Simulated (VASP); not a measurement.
A calculation with VASP 6.6.1 of TiGeSb (native input, structure from a POSCAR):

File INCAR:

```
ALGO = Fast
EDIFF = 1E-7
ENCUT = 520
GGA = RP
ISIF = 2
ISMEAR = 0
LASPH = True
LCHARG = True
LELF = True
LREAL = False
LVHAR = True
LWAVE = False
NBANDS = 40
NELM = 80
PREC = Accurate
SIGMA = 0.05
```

The input KPOINTS:

```
k-points
0
Gamma
  7 7 4
```

POSCAR

```
TiGeSb
1.0
    3.7022000000      0.0000000000      0.0000000000
    0.0000000000      3.7022000000      0.0000000000
    0.0000000000      0.0000000000      8.2137000000
Sb Ge Ti
2 2 2
Direct
    0.0000000000      0.5000000000      0.3844400000
    0.5000000000      0.0000000000      0.6155600000
    0.5000000000      0.5000000000      0.0000000000
    0.0000000000      0.0000000000      0.0000000000
    0.0000000000      0.5000000000      0.7512500000
    0.5000000000      0.0000000000      0.2487500000
```

Potentials or basis: VASP PAW PBE potentials, release 64 (Sb, Ge_d, Ti_sv).

Run with:

```bash
$ cat potpaw_PBE.64/Sb/POTCAR potpaw_PBE.64/Ge_d/POTCAR potpaw_PBE.64/Ti_sv/POTCAR > POTCAR
$ mpirun -np 1 vasp_std > vasp.out
```

Task: Write the same calculation in another form: ASE script, structure typed inline.

Result: As run:

Contents of run.py:

```python
from ase import Atoms
from ase.calculators.vasp import Vasp
from ase.dft.bandgap import bandgap

atoms = Atoms(
    ['Sb', 'Sb', 'Ge', 'Ge', 'Ti', 'Ti'],
    cell=[[3.7022, 0.0, 0.0], [0.0, 3.7022, 0.0], [0.0, 0.0, 8.2137]],
    scaled_positions=[[0.0, 0.5, 0.38444], [0.5, 0.0, 0.61556], [0.5, 0.5, 0.0], [0.0, 0.0, 0.0], [0.0, 0.5, 0.75125], [0.5, 0.0, 0.24875]],
    pbc=True,
)
calc = Vasp(
    directory='calc',
    xc='rpbe',
    pp='PBE',
    setups='recommended',
    prec='Accurate',
    encut=520,
    ediff=1e-06,
    ismear=0,
    sigma=0.05,
    lreal=False,
    lasph=True,
    nelm=100,
    algo='Fast',
    isif=2,
    lwave=False,
    lcharg=False,
    kpts=[7, 7, 4],
    gamma=True,
    nbands=40,
)
atoms.calc = calc

print('energy (eV):', atoms.get_potential_energy())
print('free energy (eV):', atoms.get_potential_energy(force_consistent=True))
print('forces (eV/A):')
print(atoms.get_forces())
print('stress (eV/A^3, Voigt):', atoms.get_stress())
print('Fermi level (eV):', calc.get_fermi_level())
gap, top, bottom = bandgap(calc)
print('band gap (eV):', gap, 'from (spin, k, band)', top, 'to', bottom)
```

Potentials or basis: VASP PAW PBE potentials, release 64 (Sb, Ge_d, Ti_sv).

Command:

```bash
$ python run.py
```

Both were run:

|  | native input, structure from a POSCAR | ASE script, structure typed inline |
| --- | --- | --- |
| Pressure | 4.2 GPa | 4.1 GPa |
| Largest force | 0.091 eV/Å | 0.090 eV/Å |
| Band gap on the k mesh | none (metal or under the smearing width) | none (metal or under the smearing width) |

Keys that steer only the numerical path or the files written may differ.

Caveat: the PAW data sets were made with another functional, which shifts forces and pressure a little.

Time and hardware: of two timed runs behind this (RPBE single point; inputs of 6 atoms), the shorter took 12 min of wall time and the longer 13 min, on one MPI rank of AMD EPYC 7R43 (Zen 3). The hosts were shared with other jobs, which can slow a run.
